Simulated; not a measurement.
## Kick test of a cell of Nb3AlC2

It was relaxed at this level from a Materials Project cell.

Computed with an electronic-structure code, DFT PBE, scalar-relativistic, plane waves, PAW. Settings: cutoff 420 eV, Γ-centred mesh 12×12×2 on the computed 12-atom cell, Gaussian smearing of 0.10 eV; no spin polarisation.

The cell below (12 atoms, space group P6_3/mmc (No. 194)) is relaxed within its symmetry.

```
CELL_PARAMETERS angstrom
3.12387 0.00000 0.00000
-1.56194 2.70535 0.00000
0.00000 0.00000 19.20581
ATOMIC_POSITIONS crystal
Al 0.00000 0.00000 0.75000
Al 0.00000 0.00000 0.25000
Nb 0.66667 0.33333 0.36702
Nb 0.33333 0.66667 0.86702
Nb 0.33333 0.66667 0.63298
Nb 0.66667 0.33333 0.13298
Nb 0.00000 0.00000 0.50000
Nb 0.00000 0.00000 0.00000
C 0.33333 0.66667 0.43098
C 0.66667 0.33333 0.93098
C 0.33333 0.66667 0.06902
C 0.66667 0.33333 0.56902
```

For the test it was strained at random (σ = 1.5 % a component), the atoms were moved at random (σ = 0.05 Å), and all was relaxed again on a coarse 12×12×1 mesh (in the run’s order of axes) with 0.20 eV smearing, with no symmetry imposed.

Question: Is the structure stable against such a distortion?

Answer: It returns, within 1 meV/atom of the unmoved cell on that mesh and with the same symmetry when read at 0.1 Å. So it is stable against the distortions that fit this cell and that this random move excites. Modes that don't fit the cell aren't tested.

Wall times with 12 atoms in the input, where recorded: PBE single point, 13 s; PBE cell relaxation (2 runs), 3.6 to 5.7 min each. They ran on one thread of Intel Xeon at 2.7 GHz. Launch command: `dft run input.yaml --threads 1 --pin off --max-ram 2560MiB --backend cpu --events-out ev --progress --plain --runs-dir out`. The times give a sense of scale, and aren't a controlled comparison. The hosts were shared with other jobs. The program was a development build.
